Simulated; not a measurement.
Runs of the program on NbB2. Symmetry: P6/mmm, No. 191, hexagonal system. Conventional cell: a = 3.086 Å, b = 3.086 Å, c = 3.306 Å, α = 90.00°, β = 90.00°, γ = 120.00°. Around Nb (site symmetry 6/mmm) lie 12 B at 2.43 Å. B (site symmetry -6m2) has 3 B at 1.78 Å as nearest neighbours.

```tsv
task	level	spin	cell	k mesh	points for each segment of the path	gap on the mesh (eV)	pressure (GPa)	relaxed volume (Å³/atom)
band structure	LDA	off	as given	10 × 10 × 8	14	none	(b)	-
band structure	PBEsol	off	as given	10 × 10 × 8	14	none	0.5	-
relaxation of cell and atoms	PBEsol	off	relaxed	10 × 10 × 8	-	-	0.0	(a)
relaxation of cell and atoms	RPBE	off	relaxed	10 × 10 × 8	-	none	0.0	9.41
band structure	LDA	SOC, no magnetisation	as given	7 × 7 × 6	14	none	-4.9	-
```

Alike in all rows: potentials or basis built-in PAW; cutoff (eV) 420; smearing fermi-dirac 0.05 eV.

Estimate the missing entries.

(a) 9.10; (b) -5.0.

Caveats: the PAW data sets come from PBE, with cores solved anew for the run's functional, which leaves a small shift of forces and pressure; the plane-wave basis is chosen anew once the cell has moved, so the energies of steps on either side of that aren't comparable (some runs).

A k mesh can miss the band edges, and rows without SOC leave out spin-orbit coupling on Nb.

A gap of «none» marks a metal or a gap under the smearing width.

Runs at the PBE level aren't shown here.

Wall times with 3 atoms in the input: PBEsol band structure, 1.2 s; LDA band structure, 1.2 s; PBEsol cell relaxation, 2.3 s; RPBE cell relaxation, 4.4 s; LDA band structure with spin-orbit coupling, 5.1 s. They ran on 2 threads of Intel Xeon Platinum 8375C (Ice Lake). This isn't a like-for-like benchmark. The hosts were shared, and the program was a development build.
